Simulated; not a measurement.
WC (Qusongite): the effect of functional

WC (Qusongite):

```
CELL_PARAMETERS angstrom
2.90650 0.00000 0.00000
-1.45325 2.51710 0.00000
0.00000 0.00000 2.83660
ATOMIC_POSITIONS crystal
W 0.00000 0.00000 0.00000
C 0.66667 0.33333 0.50000
```

Alike in all runs:

```yaml
Program: an electronic-structure code
Task: band structure
Potentials_or_basis: all-electron LAPW, scalar-relativistic
Cutoff: 335 eV (chosen from the basis error)
Basis_error_allowed: 0.001 eV/atom
k_mesh: 10 × 10 × 9
Occupations: fermi-dirac, width 0.05 eV
Spin: no spin polarisation
```

| functional | pressure (GPa) |
| --- | --- |
| PBEsol | -3.4 |
| LDA | ? |
| r2SCAN | 1.5 |

Problem. What does the run with functional LDA give?

Solution. Pressure -9.7 GPa.

Runs at the PBE level aren't shown here.

Timing: 3 timed runs behind this (inputs of 2 atoms) took 10 to 12 s of wall time each, on one thread of AMD EPYC 9R45 (Zen 5). The hosts were shared with other jobs. The program was a development build.
